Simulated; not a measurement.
ZrS₃: do energies and stresses tell the same story?

All numbers below come from DFT PBE+D3(BJ), scalar-relativistic, plane waves, PAW.

Settings: cutoff 420 eV, Γ-centred mesh 6×8×4 on the computed 8-atom cell, Gaussian smearing of 0.02 eV; no spin polarisation.

Relaxed cell: P2_1/m, a = 5.086 Å, b = 3.609 Å, c = 8.900 Å, α = 90.00°, β = 97.04°, γ = 90.00°, 8 atoms in the primitive cell. Whether it is the stable form of this composition wasn't checked.

Energies at zero smearing and pressures from the stress tensor, at volumes with shape and atoms relaxed:
| V (Å³/atom) | E − E(first) (meV/atom) | P (GPa) |
| --- | --- | --- |
| 17.835 | 0.00 | 8.41 |
| 18.443 | -26.25 | 5.53 |
| 19.051 | -42.63 | 3.20 |
| 19.659 | -51.15 | 1.37 |
| 20.267 | -53.62 | 0.00 |
| 20.875 | -51.66 | -0.96 |
| 21.483 | -46.80 | -1.54 |
| 22.294 | -38.17 | -1.79 |

Problem. Check P = −dE/dV between neighbouring volumes, and get the bulk modulus from the pressures alone.

Solution. With 1 eV/Å³ = 160.2 GPa:
```csv
middle V (Å³/atom),−ΔE/ΔV (GPa),mean P (GPa)
18.139,6.916,6.967
18.747,4.318,4.363
19.355,2.246,2.286
19.963,0.649,0.685
20.571,-0.516,-0.483
21.179,-1.281,-1.252
21.888,-1.706,-1.665
```

The two differ by 0.05 GPa at most. The mean of two end pressures misses the average over a step by about ΔV² P″/12, up to 0.05 GPa here; with that taken off 0.01 GPa remains. Around V = 20.267 Å³/atom, the two neighbours give B = −V ΔP/ΔV = 20.267 × 2.34 / 1.216 = 38.9 GPa, against B0 = 36.3 GPa from the Birch–Murnaghan fit of the energies, which describes these points poorly (B0' = 10.4).

Wall-clock times with 8 atoms in the input, where recorded: PBE+D3(BJ) fixed-volume relaxation (7 runs), 58 to 75 s each; PBE+D3(BJ) cell relaxation, 87 s; PBE+D3(BJ) single point, 88 s. They ran on 2 threads of Arm Neoverse V2. Launch command: `dft run input.yaml --threads 2 --pin off --max-ram 5120MiB --backend cpu --events-out ev --progress --plain --runs-dir out`. The times give a sense of scale, and aren't a controlled comparison. The hosts were shared, so the times are rough. The program was a development build.
